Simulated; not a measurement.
The system is Ta2O5.

```
Ta O
1.0
     3.40078    0.00000    0.00000
    -0.00806    3.86025    0.00000
    -0.69986   -0.10829    8.18171
Ta O
2 5
Direct
  0.51129 0.99623 0.53826
  0.90726 0.00856 0.98015
  0.58029 0.00034 0.77399
  0.98289 0.98619 0.43012
  0.47247 0.00858 0.10143
  0.49368 0.49348 0.54791
  0.99212 0.50661 0.95813
```

The cell comes from a database or a generator and needn't be the stable form of this composition.

* Program: an electronic-structure code
* Task: relaxation of cell and atoms
* Functional: r2SCAN
* Potentials or basis: built-in PAW
* Cutoff: 500 eV (not typed: the program's choice for these potentials)
* k mesh: 8 × 7 × 4
* Occupations: fermi-dirac, width 0.05 eV
* Spin: no spin polarisation
* Hubbard terms: Ta d U = 6.2 eV

At the start: volume 15.34 Å³/atom.

Problem. How do energy, volume and symmetry change on relaxing?

Solution. It ends after 16 steps and the volume is 14.00 Å³/atom (-8.8 %); space group Cmmm (No. 65, to 0.05 Å).

Step by step:
```
step  energy change (eV)  largest force (eV/Å)  volume (Å³)
   1              0.0000                0.2926       107.41
   2             -0.0636                0.1724       103.13
   3             -0.1251                0.5156        98.33
   4             -0.4163                0.6234        96.79
   5             -0.7181                1.3941        92.50
   6             -0.9476                1.0774        93.57
   7             -1.1261                0.4091        94.82
   8             -1.2645                0.3823        96.21
   9             -1.3592                0.1520        97.48
  10             -1.3803                0.0247        97.89
  11             -1.3807                0.0123        97.86
  12             -1.3807                0.0004        97.88
  13             -1.3855                0.0012        97.88
  14             -1.3858                0.0111        97.99
  15             -1.3858                0.0019        97.98
  16             -1.3859                0.0019        97.98
```

Final structure:
```cif
data_structure
_symmetry_space_group_name_H-M 'P 1'
_symmetry_Int_Tables_number 1
_cell_length_a 3.8780
_cell_length_b 3.8680
_cell_length_c 6.8136
_cell_angle_alpha 90.000
_cell_angle_beta 106.526
_cell_angle_gamma 90.000
_cell_volume 97.98
loop_
_atom_site_label
_atom_site_type_symbol
_atom_site_fract_x
_atom_site_fract_y
_atom_site_fract_z
_atom_site_occupancy
Ta1 Ta 0.55946 0.00000 0.46901 1
Ta2 Ta 0.85197 0.00000 0.05385 1
O1 O 0.70572 0.00000 0.76143 1
O2 O 0.01961 0.00000 0.38930 1
O3 O 0.39182 0.00000 0.13356 1
O4 O 0.55613 0.50000 0.46244 1
O5 O 0.85529 0.50000 0.06042 1
```

Caveat: the plane-wave basis is chosen anew once the cell has moved, so the energies of steps on either side of that aren't comparable; the PAW data sets come from PBE, with cores solved anew for the run's functional, which leaves a small shift of forces and pressure.

The r2SCAN+U cell relaxation behind this (7 atoms in its input) took 3.5 min of wall time on 4 threads of Intel Xeon 6975P-C (Granite Rapids), with a peak memory of 1.2 GiB. Launch command: `dft run input.yaml --threads 4 --pin off --max-ram 11264MiB --backend cpu --events-out ev --progress --plain --runs-dir out`. The host was shared, so the time is rough. The program was a development build.
